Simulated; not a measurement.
## A run on Ta2N that went wrong

Intended: Ta2N, PBE, plane waves and PAW. The input:

```yaml
crystal:
  lattice:
    - [5.2965720514, 0.0, 0.0]
    - [-2.6482860257, 4.5869659495, 0.0]
    - [0.0, 0.0, 4.9391825701]
  atoms:
    - { symbol: Ta, position: [0.66636167, 0.66636167, 0.75361826] }
    - { symbol: Ta, position: [0.0, 0.33363833, 0.75361826] }
    - { symbol: Ta, position: [0.33363833, 0.0, 0.75361826] }
    - { symbol: Ta, position: [0.33363833, 0.33363833, 0.24638174] }
    - { symbol: Ta, position: [0.0, 0.66636167, 0.24638174] }
    - { symbol: Ta, position: [0.66636167, 0.0, 0.24638174] }
    - { symbol: "N", position: [0.6666666667, 0.3333333333, 0.5] }
    - { symbol: "N", position: [0.3333333333, 0.6666666667, 0.5] }
    - { symbol: "N", position: [0.0, 0.0, 0.0] }
basis:
  ecutwfc: 420
kpoints:
  mp_grid: { grid: [12, 12, 8] }
hamiltonian:
  xc: pbe
scf:
  occupations: { method: gaussian, width: 0.1 }
  max_iter: 2
  convergence: { accept_max_iter: true }
  initial_density: { chi_scale: 0, normalization: atom }
output:
  forces: true
  stress: true
  eigenvalues: true
```

Command:

```bash
dft run input.yaml --threads 2 --pin off --max-ram 5120MiB --backend cpu --events-out ev --progress --plain --runs-dir out
```

The program printed (HF is the Harris–Foulkes energy, dr2 the density residual in eV):

```text
Warning: output.stress: scf.convergence.accept_max_iter lets an SCF close with its threshold on dr2 unmet. What such a close leaves in the stress no threshold then bounds, and a free energy that looks settled does not show it. To mend it, remove scf.convergence.accept_max_iter
Pseudopotential: Ta, paw, valence charge 13, recommended cutoff 420 eV (normal)
Pseudopotential: N, paw, valence charge 5, recommended cutoff 420 eV (normal)
Crystal: 9 atoms, lattice volume = 119.998 Å³
Basis set: ecut = 420 eV, 2351 PW (Γ), exchange–correlation on 72×72×72 points (8 copies of the dense FFT grid, shifted against one another)
Bands: 56, of which v1, the nominal top of the filled ones, is band 47 counted from 1 (46 counted from 0)
Symmetry: 12 space group operations
Space group: P-31m (ITA 162), of the structure as read, at distance tolerance 4.9e-5 Å
k-points: 131 of 1152
Initial density: superposition of atomic densities
SCF iter   1: HF=-60758.751137 eV  Δρ=1.16e-1  dr2=1.95e1
SCF iter   2: F=-60753.406509 eV  HF=-60753.970193 eV  Δρ=3.57e-2  dr2=1.19e0
stopped at the declared iteration budget: scf.max_iter = 2 spent with dr2 = 1.2e0 eV against the standard gate 1.0e-7 eV (scf.convergence.accept_max_iter; the run is reported unconverged — every observable carries the unconverged density's error)
SCF 1 stopped at its iteration budget after 2 iterations (unconverged): F = -60753.406509 eV  dr2 = 1.19e0
SCF stopped at the declared iteration budget after 2 iterations (unconverged)
Free energy (F): -60753.406509 eV
E sigma→0 (E₀):  -60753.399440 eV
Entropy (-TS):   -0.014138 eV (-1.571 meV/atom)
Fermi energy:    20.075433 eV
--- Forces (eV/Å), atoms counted from 1 ---
  atom   1  Ta     0.03306271     0.05726630     0.02816151
  atom   2  Ta     0.03306271    -0.05726630     0.02816151
  atom   3  Ta    -0.06612543    -0.00000000     0.02816151
  atom   4  Ta    -0.03306271    -0.05726630    -0.02816151
  atom   5  Ta    -0.03306271     0.05726630    -0.02816151
  atom   6  Ta     0.06612543     0.00000000    -0.02816151
  atom   7  N     -0.00000000     0.00000000    -0.00000000
  atom   8  N      0.00000000    -0.00000000     0.00000000
  atom   9  N      0.00000000    -0.00000000     0.00000000
--- Stress (GPa, compression-positive) ---
        5.207712      -0.000000      -0.000000
        0.000000       5.207712      -0.000000
       -0.000000       0.000000       5.258746
  P = ⅓ Tr σ = 5.2247 GPa (52.247 kbar)
```

Problem. What is wrong, and how is it cured?

Solution. The fault is an unconverged density accepted at the iteration limit. The numbers come from a density that isn't self-consistent. The cure is a higher limit and no acceptance.

The change to the input (which also takes the starting density of the reference run):

```diff
 scf:
-  max_iter: 2
-  convergence: { accept_max_iter: true }
-  initial_density: { chi_scale: 0, normalization: atom }
```

The mended run converges, with a pressure of 2.86 GPa, a largest force of 0.064 eV/Å.

The mended run took 85 s on 2 threads of Intel(R) Xeon(R) Processor @ 2.50GHz (Skylake/Cascade Lake), with other jobs on the host, peak memory 0.83 GiB.